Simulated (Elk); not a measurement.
SnO under changes of volume

One of the cells (17.769 Å³/atom); the others are scaled copies at fixed shape and fractional positions:

```
Sn O
1.0
     3.81370    0.00000    0.00000
     0.00000    3.81370    0.00000
     0.00000    0.00000    4.88691
Sn O
2 2
Direct
  0.50000 0.00000 0.76463
  0.00000 0.50000 0.23537
  0.00000 0.00000 0.00000
  0.50000 0.50000 0.00000
```

The cell is a database's computed one.

```yaml
Program: Elk 11.2.3 (patched build)
Functional: PBEsol
Potentials_or_basis: APW+lo converged
rgkmax: 10
k_mesh: 7 × 7 × 6
Occupations: fermi-dirac, width 0.05 eV
Spin: no spin polarisation
```

```csv
volume (Å³/atom),energy over the lowest point (meV/atom),gap on the mesh (eV),largest force (eV/Å)
16.703,16.87,0.13,1.000
17.058,6.32,0.21,0.663
17.414,0.86,0.29,0.354
17.769,0.00,0.36,0.069
18.125,3.24,0.42,0.195
18.480,10.16,0.49,0.440
18.835,?,?,?
```

Question: What does the run at 18.835 Å³/atom give?

Answer: Energy over the lowest point 20.39 meV/atom; gap on the mesh 0.55 eV; largest force 0.668 eV/Å.

Worked out: A Birch-Murnaghan fit of order 3 (a polynomial in V^(-2/3)) to the other rows has its minimum at 17.66 Å³/atom with B0 = V·E''(V) = 95 GPa and B' = 4.4 at fixed shape and positions, which overstates the stiffness. It gives 20.37 meV/atom at 18.835 Å³/atom, against the run's 20.39. A straight line through the other rows of the gap, of slope 3.53 eV per unit of ln V, extrapolates to 0.56 eV, against the run's 0.55.

Energies are extrapolated to zero smearing.

Caveats: spin-orbit coupling is left out, which moves the levels of the heavy elements; an odd mesh through Γ misses points on the zone boundary, where band edges often lie; forces at this basis size can be off by some per cent; some core charge leaks from the spheres.

Timing: 7 timed runs behind this (PBEsol equation of state; inputs of 4 atoms) took 3 to 3.7 min of wall time each (median 3.3 min), on 8 threads of Arm Neoverse V2. Launch command: `OMP_NUM_THREADS=8 elk`. The hosts were shared with other jobs.
